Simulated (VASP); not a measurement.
Set up this calculation in VASP 6.6.1, as an ASE script.

| Quantity | Value |
| --- | --- |
| Task | single point |
| Functional | PBEsol |
| Potentials or basis | VASP PAW PBE potentials, release 64 (Ge_d, Mg) |
| Cutoff | 520 eV |
| k mesh | 6 × 6 × 6 |
| Occupations | gaussian, width 0.1 eV |
| Spin | no spin polarisation |
| Further INCAR settings | ALGO = Fast; EDIFF = 1.00e-07 |

The structure of Mg2Ge lies in Mg2Ge.cif:

```cif
data_Mg2Ge
_cell_length_a 5.69508327
_cell_length_b 5.69508327
_cell_length_c 5.69508327
_cell_angle_alpha 60.00000000
_cell_angle_beta 60.00000000
_cell_angle_gamma 60.00000000
_space_group_name_H-M_alt 'P1'
_space_group_name_Hall 'P 1'
_space_group_IT_number 1
loop_
_space_group_symop_operation_xyz
'x,y,z'
loop_
_atom_site_label
_atom_site_type_symbol
_atom_site_symmetry_multiplicity
_atom_site_Wyckoff_symbol
_atom_site_fract_x
_atom_site_fract_y
_atom_site_fract_z
_atom_site_occupancy
Ge1 Ge 1 a 0.7500000000 0.7500000000 0.7500000000 1
Ge2 Ge 1 a 0.5000000000 0.5000000000 0.5000000000 1
Mg1 Mg 1 a 0.1250000000 0.1250000000 0.6250000000 1
Mg2 Mg 1 a 0.1250000000 0.6250000000 0.1250000000 1
Mg3 Mg 1 a 0.6250000000 0.1250000000 0.1250000000 1
Mg4 Mg 1 a 0.1250000000 0.1250000000 0.1250000000 1
```

The cell comes from a database or a generator and needn't be the stable form of this composition.

These files were run (other wordings do the same):

run.py

```python
from ase.calculators.vasp import Vasp
from ase.dft.bandgap import bandgap
from ase.io import read

atoms = read('Mg2Ge.cif')
calc = Vasp(
    directory='calc',
    xc='pbesol',
    pp='PBE',
    setups='recommended',
    prec='Accurate',
    encut=520,
    ediff=1e-07,
    ismear=0,
    sigma=0.1,
    lreal=False,
    lasph=True,
    nelm=60,
    algo='Fast',
    isif=2,
    lwave=False,
    lcharg=True,
    lelf=True,
    lvhar=True,
    kpts=[6, 6, 6],
    gamma=True,
)
atoms.calc = calc

print('energy (eV):', atoms.get_potential_energy())
print('free energy (eV):', atoms.get_potential_energy(force_consistent=True))
print('forces (eV/A):')
print(atoms.get_forces())
print('stress (eV/A^3, Voigt):', atoms.get_stress())
print('Fermi level (eV):', calc.get_fermi_level())
gap, top, bottom = bandgap(calc)
print('band gap (eV):', gap, 'from (spin, k, band)', top, 'to', bottom)
```

Potentials or basis: VASP PAW PBE potentials, release 64 (Ge_d, Mg).

Launch:

```sh
$ python run.py
```

Results of the run:

```
Pressure               : -1.4 GPa
Band gap on the k mesh : none (metal or under the smearing width)
```

Caveat: the PAW data sets were made with another functional, which shifts forces and pressure a little.

Run time: 37 s on 1 thread of Intel(R) Xeon(R) 6975P-C (Granite Rapids), on a shared host, peak memory 0.27 GiB.
